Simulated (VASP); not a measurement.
# SiTe2 (P-3m1) in VASP: a series of runs

One crystal, SiTe2, is run at these levels: r2SCAN; tasks: electric field gradients.

Everything below comes from runs of VASP 6.6.1. Logs are shortened: lines on timing, memory, paths and dates and some standing lists are left out, and cuts for length are marked.

**1. The structure**

The structure is trigonal, space group P-3m1 (No. 164). The conventional cell has a = 3.800 Å, b = 3.800 Å, c = 7.079 Å, α = 90.00°, β = 90.00°, γ = 120.00°. Si (site symmetry -3m) is surrounded by 6 Te at 2.72 Å. Te (site symmetry 3m) is surrounded by 3 Si at 2.72 Å.

The cell comes from a database or a generator and needn't be the stable form of this composition.

**2. Electric field gradients, r2SCAN**

POSCAR reads:

```
SiTe2
1.0
    3.8004703723      0.0000000000      0.0000000000
   -1.9002351861      3.2913038887      0.0000000000
    0.0000000000      0.0000000000      7.0790864000
Si Te
1 2
Direct
    0.0000000000      0.0000000000      0.0000000000
    0.3333333333      0.6666666667      0.7734084000
    0.6666666667      0.3333333333      0.2265916000
```

INCAR.step1 reads:

```
SYSTEM = SiTe2
PREC = Accurate ; ENCUT = 520
ISMEAR = -1 ; SIGMA = 0.03
LREAL = .FALSE. ; LASPH = .TRUE.
NELM = 100 ; NBANDS = 15
GGA = PE ; ALGO = Normal
EDIFF = 1E-4 ; LWAVE = .TRUE.
LCHARG = .FALSE.
```

INCAR.step2 reads:

```
SYSTEM = SiTe2
PREC = Accurate ; ENCUT = 520
EDIFF = 1E-8 ; ISMEAR = -1
SIGMA = 0.03 ; LREAL = .FALSE.
LASPH = .TRUE. ; NELM = 100
ALGO = Normal ; ISIF = 2
LWAVE = .FALSE. ; LCHARG = .FALSE.
METAGGA = R2SCAN ; LMIXTAU = .TRUE.
LEFG = .TRUE. ; NBANDS = 15
ISTART = 1
```

KPOINTS reads:

```
regular mesh
0
G
  11 11 5
  0 0 0
```

Potentials or basis: VASP PAW PBE potentials, release 64 (Si, Te).

Command:

```bash
$ cat potpaw_PBE.64/Si/POTCAR potpaw_PBE.64/Te/POTCAR > POTCAR
$ cp INCAR.step1 INCAR
$ mpirun -np 1 vasp_std > vasp.out
$ cp INCAR.step2 INCAR
$ mpirun -np 1 vasp_std > vasp.out
```

OUTCAR:

```text
SYSTEM = SiTe2
   PREC = Accurate
   ENCUT = 520
   EDIFF = 1E-8
   ISMEAR = -1
   LREAL = .FALSE.
   LASPH = .TRUE.
   NELM = 100
   ISIF = 2
   METAGGA = R2SCAN
   ISTART = 1

 ion  position               nearest neighbor table
   1  0.000  0.000  0.000-   2 2.72   3 2.72   2 2.72   3 2.72   3 2.72   2 2.72
   2  0.333  0.667  0.773-   1 2.72   1 2.72   1 2.72
   3  0.667  0.333  0.227-   1 2.72   1 2.72   1 2.72

  LATTYP: Found a hexagonal cell.
 ALAT       =     3.8004703723
 C/A-ratio  =     1.8626869062

  Lattice vectors:

 A1 = (   3.8004703723,   0.0000000000,   0.0000000000)
 A2 = (  -1.9002351861,   3.2913038887,   0.0000000000)
 A3 = (   0.0000000000,   0.0000000000,   7.0790864000)

Analysis of symmetry for initial positions (statically):
=====================================================================
 Subroutine PRICEL returns:
 Original cell was already a primitive cell.

 Routine SETGRP: Setting up the symmetry group for a
 hexagonal supercell.

 Subroutine GETGRP returns: Found 12 space group operations
 (whereof 12 operations were pure point group operations)
 out of a pool of 24 trial point group operations.

The static configuration has the point symmetry D_3d.

Analysis of symmetry for dynamics (positions and initial velocities):
=====================================================================
 Subroutine PRICEL returns:
 Original cell was already a primitive cell.

 Routine SETGRP: Setting up the symmetry group for a
 hexagonal supercell.

 Subroutine GETGRP returns: Found 12 space group operations
 (whereof 12 operations were pure point group operations)
 out of a pool of 24 trial point group operations.

The dynamic configuration has the point symmetry D_3d.

 Subroutine INISYM returns: Found 12 space group operations
 (whereof 12 operations are pure point group operations),
 and found     1 'primitive' translations

----------------------------------------------------------------------------------------

                                     Primitive cell

  volume of cell :      88.5488

  direct lattice vectors                    reciprocal lattice vectors
     3.800470372  0.000000000  0.000000000     0.263125325  0.151915477  0.000000000
[... 139 lines left out ...]
 cond. band min:       5.4472730594   @ k =   0.4545   0.0909   0.4000
 fundamental gap:      0.0331094158
 Fermi energy:         5.4321249446

 k-point     1 :       0.0000    0.0000    0.0000
  band No.  band energies     occupation
      1      -8.6264      2.00000
      2      -6.5017      2.00000
      3      -1.1964      2.00000
      4       4.3296      2.00000
      5       4.6562      2.00000
      6       4.6562      2.00000
      7       5.2647      1.99248
      8       5.2647      1.99248
      9       6.6920      0.00000
     10       8.8787      0.00000
     11       8.8787      0.00000
     12       8.9067      0.00000
     13      10.7098      0.00000
     14      12.4465      0.00000
[... 401 lines left out ...]
      2      -5.6795      2.00000
      3      -2.0655      2.00000
      4       0.4585      2.00000
      5       2.0591      2.00000
      6       2.6077      2.00000
      7       3.9987      2.00000
      8       4.9802      2.00000
      9       5.3570      1.84886
     10       9.0356      0.00000
     11       9.8537      0.00000
     12      10.0490      0.00000
     13      11.1227      0.00000
     14      12.6226      0.00000
     15      14.5053      0.00000

 [... further k-points ...]
[... 5 lines left out ...]
  --------------------------------------------------------------------------------------
  -------------------------------------------------------------------------------------
  Total        0.0041559      0.0041559      0.0929048      0.0000000      0.0000000     -0.0000000
  in kB        0.0751963      0.0751963      1.6809933      0.0000000      0.0000000     -0.0000000
  external PRESSURE =       0.6104620 kB  Pullay stress =       0.0000000 kB

 VOLUME and BASIS-vectors are now :
 -----------------------------------------------------------------------------
  energy-cutoff  :      520.00
  volume of cell :       88.55
      direct lattice vectors                 reciprocal lattice vectors
     3.800470372  0.000000000  0.000000000     0.263125325  0.151915477  0.000000000
    -1.900235186  3.291303889  0.000000000     0.000000000  0.303830954  0.000000000
     0.000000000  0.000000000  7.079086400     0.000000000  0.000000000  0.141261166

 POSITION                                       TOTAL-FORCE (eV/Angst)
 -----------------------------------------------------------------------------------
      0.00000      0.00000      0.00000        -0.000000      0.000000      0.000000
     -0.00000      2.19420      5.47502        -0.000000      0.000000     -0.043756
      1.90024      1.09710      1.60406         0.000000     -0.000000      0.043756
 -----------------------------------------------------------------------------------
    total drift:                                0.000000     -0.000000      0.000000

  FREE ENERGIE OF THE ION-ELECTRON SYSTEM (eV)
  ---------------------------------------------------
  free  energy   TOTEN  =       -59.4539634560 eV

  energy  without entropy=      -59.4497610204  energy(sigma->0) =      -59.45186224

 Electric field gradients (V/A^2)
---------------------------------------------------------------------
 ion       V_xx      V_yy      V_zz      V_xy      V_xz      V_yz
---------------------------------------------------------------------
   1      -1.059    -1.059     2.118     0.000    -0.000     0.000
   2      72.786    72.786  -145.573     0.000     0.000    -0.000
   3      72.786    72.786  -145.573     0.000     0.000    -0.000
---------------------------------------------------------------------

 Electric field gradients after diagonalization (V/A^2)
 (convention: |V_zz| > |V_xx| > |V_yy|)
----------------------------------------------------------------------
 ion       V_xx      V_yy      V_zz     asymmetry (V_yy - V_xx)/ V_zz
----------------------------------------------------------------------
   1      -1.059    -1.059     2.118       0.000
   2      72.786    72.786  -145.573       0.000
   3      72.786    72.786  -145.573       0.000
----------------------------------------------------------------------

           NMR quadrupolar parameters

 Cq : quadrupolar parameter    Cq=e*Q*V_zz/h
 eta: asymmetry parameters     (V_yy - V_xx)/ V_zz
 Q  : nuclear electric quadrupole moment in mb (millibarn)
----------------------------------------------------------------------
 ion       Cq(MHz)       eta       Q (mb)
----------------------------------------------------------------------
   1       0.005       0.000       1.000
   2      -0.352       0.000       1.000
   3      -0.352       0.000       1.000
----------------------------------------------------------------------
```

OUTCAR.step1:

```text
SYSTEM = SiTe2
   PREC = Accurate
   ENCUT = 520
   ISMEAR = -1
   LREAL = .FALSE.
   LASPH = .TRUE.
[... 657 lines left out ...]
      0.00000      0.00000      0.00000         0.000000      0.000000      0.000000
     -0.00000      2.19420      5.47502        -0.000000      0.000000     -0.242879
      1.90024      1.09710      1.60406         0.000000     -0.000000      0.242879
 -----------------------------------------------------------------------------------
    total drift:                                0.000000     -0.000000      0.000000

  FREE ENERGIE OF THE ION-ELECTRON SYSTEM (eV)
  ---------------------------------------------------
  free  energy   TOTEN  =       -11.5584735437 eV

  energy  without entropy=      -11.5553024045  energy(sigma->0) =      -11.55688797
```

OSZICAR.step1:

```text
N       E                     dE             d eps       ncg     rms          rms(c)
DAV:   1     0.540006456589E+02    0.54001E+02   -0.56814E+03  2040   0.838E+02
DAV:   2    -0.806244834655E+01   -0.62063E+02   -0.57393E+02  2686   0.128E+02
DAV:   3    -0.115591351084E+02   -0.34967E+01   -0.34585E+01  2691   0.327E+01
DAV:   4    -0.116289534397E+02   -0.69818E-01   -0.69803E-01  2985   0.534E+00
DAV:   5    -0.116295226321E+02   -0.56919E-03   -0.56919E-03  2826   0.423E-01    0.903E+00
DAV:   6    -0.115720006140E+02    0.57522E-01   -0.45634E-02  2551   0.155E+00    0.501E+00
DAV:   7    -0.115579922150E+02    0.14008E-01   -0.40301E-02  2712   0.125E+00    0.591E-01
DAV:   8    -0.115582974168E+02   -0.30520E-03   -0.53528E-03  2313   0.467E-01    0.275E-01
DAV:   9    -0.115584343153E+02   -0.13690E-03   -0.57203E-04  2818   0.141E-01    0.132E-01
DAV:  10    -0.115584735437E+02   -0.39228E-04   -0.14641E-04  2040   0.676E-02
   1 F= -.11558474E+02 E0= -.11556888E+02  d E =-.317114E-02
```

It took 5.6 min on 1 thread of AMD EPYC 9R14 (Zen 4), shared host; peak memory 0.23 GiB.

What came out:

```
Free energy            : -59.4540 eV
Pressure               : 0.1 GPa
Largest force          : 0.044 eV/Å
Band gap on the k mesh : none (metal or under the smearing width)
```

Forces in eV/Å, atoms in the order of the input:
```
Si   0.000  0.000  0.000
Te   0.000  0.000 -0.044
Te   0.000  0.000  0.044
```

Levels at points of the mesh, in eV from the Fermi level:
| k point | band 4 | band 5 | band 6 | band 7 | band 8 | band 9 | band 10 | band 11 | band 12 | band 13 |
| --- | --- | --- | --- | --- | --- | --- | --- | --- | --- | --- |
| (0.00, 0.00, 0.00) | -1.10 | -0.78 | -0.78 | -0.17 | -0.17 | 1.26 | 3.45 | 3.45 | 3.47 | 5.28 |

Electric field gradients, principal values (V/Å²):
```
atom     Vxx     Vyy       Vzz
1 Si  -1.059  -1.059     2.118
2 Te  72.786  72.786  -145.573
3 Te  72.786  72.786  -145.573
```

Caveat: the PAW data sets were made with another functional, which shifts forces and pressure a little. The run has no spin-orbit coupling, so splittings on Te are missing.

(Continued in part 2 of 2.)
